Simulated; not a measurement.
Computed properties of Ga2Se3 (Cc)

All numbers come from an electronic-structure code. Calculated for a static, non-magnetic cell.

The cell is a 10-atom cell of Ga2Se3 (Cc) from a materials database; cell and atoms were relaxed with r2SCAN. The symmetry is Cc (No. 9, monoclinic); conventional cell a = 6.723 Å, b = 11.815 Å, c = 6.693 Å, β = 108.6°, 25.19 Å³ an atom. Ga has 4 Se at 2.35–2.47 Å; Ga has 4 Se at 2.34–2.46 Å; Se has 3 Ga at 2.46 Å; Se has 2 Ga at 2.34–2.35 Å; Se has 3 Ga at 2.45–2.47 Å.

```cif
data_structure
_symmetry_space_group_name_H-M 'Cc'
_symmetry_Int_Tables_number 9
_cell_length_a 6.7233
_cell_length_b 11.8151
_cell_length_c 6.6927
_cell_angle_alpha 90.000
_cell_angle_beta 108.634
_cell_angle_gamma 90.000
_cell_volume 503.78
loop_
_atom_site_label
_atom_site_type_symbol
_atom_site_symmetry_multiplicity
_atom_site_Wyckoff_symbol
_atom_site_fract_x
_atom_site_fract_y
_atom_site_fract_z
_atom_site_occupancy
Ga1 Ga 4 a 0.03136 0.24850 0.50467 1
Ga2 Ga 4 a 0.49949 0.08500 0.50118 1
Se1 Se 4 a 0.66183 0.07833 0.88628 1
Se2 Se 4 a 0.13335 0.08493 0.36432 1
Se3 Se 4 a 0.64419 0.25681 0.39114 1
```

Band edges at fixed r2SCAN geometry:
```csv
level,k mesh,gap (eV),kind,edges,least direct gap (eV)
LDA,4×4×4,0.97,direct,Γ,0.97
PBE,4×4×4,1.18,direct,Γ,1.18
PBE+SOC,4×4×4,1.13,direct,Γ,1.13
r2SCAN,4×4×4,1.62,direct,Γ,1.62
HSE06,4×4×2,2.11,direct,Γ,2.11
DDH-PBE0,4×4×2,1.96,direct,Γ,1.96
PBE0,4×4×2,2.77,direct,Γ,2.77
LC-ωPBE,4×4×2 alone,6.75,direct,Γ,6.75
```
PBE, PBE+SOC: smearing of 0.02 eV; the others have fixed occupations.
Wave cutoffs: 420 eV, 500 eV (r2SCAN).
A mesh marked alone had no extra points solved.

With HSE06 the gap is 2.11 eV and direct, at Γ. Spin-orbit coupling changes the PBE gap by -0.05 eV, to 1.13 eV.

r2SCAN covers 47 % of the step from PBE to HSE06. Spin-orbit coupling moves the least or the direct gap by up to 0.05 eV, so it can be left out where a tenth of an eV counts. Among these functionals the gap stays direct.

Only the levels marked +SOC include spin-orbit coupling.

The meshes of the hybrids are coarse, so their gaps aren't converged to the digits shown.

Cost: 11 timed runs behind this (inputs of 10 atoms; 1 unconverged or failed) lasted 27 s to 6.2 min of wall time each (median 1.9 min), on 2 threads of AMD EPYC 7R13 (Zen 3), plus one NVIDIA H100 GPU for 5 of the runs. For example: LDA single point, 29 s on 2 threads; PBE band structure, 50 s on 2 threads; LC-wPBE single point, 98 s on one NVIDIA H100 GPU, with 2 threads; PBE relaxation, 1.9 min on 2 threads; PBE0 single point, 2.9 min on one NVIDIA H100 GPU, with 2 threads; r2SCAN relaxation, 3.4 min on 2 threads. This isn't a like-for-like benchmark. The hosts were shared, so the times are rough. The program was a development build.
